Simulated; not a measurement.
CrCuO2, several self-consistent solutions

```yaml
crystal:
  lattice:
    - [1.48670, 0.85835, 5.70000]
    - [-1.48670, 0.85835, 5.70000]
    - [0.00000, -3.43339, 11.40000]
  atoms:
    - { symbol: Cr, position: [0.50000, 0.50000, 0.25000] }
    - { symbol: Cu, position: [0.00000, 0.00000, 0.00000] }
    - { symbol: O, position: [0.10792, 0.10792, 0.05396] }
    - { symbol: O, position: [0.89208, 0.89208, 0.44604] }
    - { symbol: Cr, position: [0.50000, 0.50000, 0.75000] }
    - { symbol: Cu, position: [0.00000, 0.00000, 0.50000] }
    - { symbol: O, position: [0.10792, 0.10792, 0.55396] }
    - { symbol: O, position: [0.89208, 0.89208, 0.94604] }
```

Method: PBE with U_eff = 3.5 eV on Cr d (all-electron-ortho-atomic projectors), PAW datasets, plane waves to 420 eV, 8×8×4 Γ-centred mesh, fermi-dirac occupations of width 0.050 eV. The atoms are fixed and numbered as listed; spin is collinear, without spin-orbit coupling.

The cycle has several fixed points for this cell. Moments (μB):

| state | Cr1 | Cr5 | other atoms together | size of the net moment a cell |
| --- | --- | --- | --- | --- |
| A | 0.00 | 0.00 | 0.00 | 0.00 |
| B | 2.45 | -2.45 | 0.00 | 0.00 |
| C | 2.48 | 2.48 | -0.14 | 6.00 |

Site moments are taken in small spheres that don't touch (radius about 0.4 of the atom's shortest bond), so those of the magnetic atoms read low, and they needn't add up to the net moment. State A was run without spin polarisation.

Question: Rank the states by energy at zero smearing.

Answer: State B (antiparallel, compensated) comes first by a margin too small to trust; C (parallel moments) is level with it, A (without moments) lies 777 meV above it, all counted an atom of the cell. The two lowest differ by only 0.3 meV for each atom with a column above, which mesh or functional could overturn.

Question: How much does the cell gain by forming moments?

Answer: 777 meV an atom of the cell, or 3106 meV for each Cr atom, against state A, which has none. A run without spin would miss this and give wrong energies and forces. That state isn't the paramagnet, which keeps its moments, so this is no ordering energy, and a U raises it further by its penalty on part-filled orbitals.

The cell is that of a Crystallography Open Database entry, unchanged but doubled along one cell vector so that moments can oppose.

Caveats: only orders that fit this cell and collinear spins were tried, so the true order may need a larger cell or canted moments; atoms and cell are not relaxed, and each state would relax in its own way; the U is a value in common use, not computed for this crystal; the k mesh is coarse, so differences of a few meV are uncertain where a state is a metal; at this level the entry's cell stands at +7 GPa (positive in compression); one start a pattern, so a lower state of the same pattern may exist; the nearest magnetic atoms form triangles, which frustrates antiparallel coupling, so the true order may be non-collinear or need another cell.
